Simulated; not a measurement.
**MnO2: the effect of functional**

Crystal: MnO2.

```
Mn O
1.0
     2.85496    0.00000    0.00000
    -1.42748    2.47246    0.00000
     0.00000    0.00000   10.22174
Mn O
2 4
Direct
  0.00000 0.00000 0.50000
  0.00000 0.00000 0.00000
  0.66667 0.33333 0.40686
  0.66667 0.33333 0.09314
  0.33333 0.66667 0.59314
  0.33333 0.66667 0.90686
```

Measurements of this composition are mostly on another form, of space group No. 136.

Alike in all runs:

| Quantity | Value |
| --- | --- |
| Program | unnamed code |
| Task | band structure |
| Potentials or basis | all-electron LAPW, scalar-relativistic |
| Basis error allowed | 0.002 eV/atom |
| k mesh | 11 × 11 × 3 |
| Occupations | fermi-dirac, width 0.05 eV |
| Spin | collinear spin, ferromagnetic start |
| Starting moments | [4.0, 4.0, 0.0, 0.0, 0.0, 0.0] μB |

Question: One run gave: gap on the mesh 2.05 eV; pressure -1.2 GPa; largest force 0.13 eV/Å. Which functional did it use?
A. PBEsol
B. LDA
C. r2SCAN

Answer: C.

```csv
functional,cutoff,gap on the mesh (eV),pressure (GPa),largest force (eV/Å)
PBEsol,417 eV (chosen from the basis error),0.81,-2.3,0.19
LDA,417 eV (chosen from the basis error),0.51,-7.9,0.59
r2SCAN,418 eV (chosen from the basis error),2.05,-1.2,0.13
```

Caveats: only a ferromagnetic start was run, and an antiferromagnetic order may lie lower in energy.

Wall time of the runs with 6 atoms in the input: LDA band structure, 92 s; PBEsol band structure, 1.8 min; r2SCAN band structure, 2.3 min. They ran on 4 threads of Intel Xeon at 2.5 GHz (Skylake/Cascade Lake). Each time covers all that its run computed. The hosts were shared, and the program was a development build.
